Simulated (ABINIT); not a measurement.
Runs of ABINIT 10.8.3 (patched build) on Mg3Sb2. Symmetry: P-3m1, No. 164, trigonal system. Conventional cell: a = 4.582 Å, b = 4.582 Å, c = 7.244 Å, α = 90.00°, β = 90.00°, γ = 120.00°. Sb (site symmetry 3m) is surrounded by 7 Mg at 2.82 to 3.15 Å. Mg (site symmetry -3m) is surrounded by 6 Sb at 3.15 Å. Around Mg (site symmetry 3m) lie 4 Sb at 2.82 to 2.86 Å. 

```tsv
level	potentials or basis	k mesh	cutoff (eV)	fine-grid cutoff	mesh quality	gap on the mesh (eV)	largest force (eV/Å)
r2SCAN	JTH PAW PBE v2.0	3 × 3 × 2	490	979.61 eV	coarse	0.59	0.28
LDA	JTH PAW LDA v2.0	6 × 6 × 3	408	816.342 eV	not flagged	0.27	(a)
PBEsol	JTH PAW PBE v2.0	6 × 6 × 3	408	816.342 eV	not flagged	0.27	(b)
LDA	JTH PAW LDA v2.0	3 × 3 × 2	408	816.342 eV	coarse	0.23	0.27
LDA	JTH PAW LDA v2.0	4 × 4 × 2	408	816.342 eV	coarse	0.44	(c)
```

Alike in all rows: task single point; no spin polarisation; cell as given; smearing fermi-dirac 0.05 eV.

**Question.** Fill in the values left out.

**Answer.** (a) 0.34; (b) 0.44; (c) 0.33.

Caveats: some runs use coarse meshes; spin-orbit coupling is left out, which moves the levels of the heavy elements; an odd mesh through Γ misses points on the zone boundary, where band edges often lie (some runs); the PAW data sets were made with another functional, which shifts forces and pressure a little (some runs).

A k mesh can miss the band edges, and the runs leave out spin-orbit coupling on Sb.

Runs at the PBE level aren't shown here.

Wall times with 5 atoms in the input: LDA single point (3 runs), 17 to 49 s each; PBEsol single point, 63 s; r2SCAN single point, 96 s. They ran on one thread of Arm Neoverse V2. Launch command: `abinit run.abi > log 2>&1`. Each time covers all that its run computed. The hosts were shared with other jobs, which can slow a run.
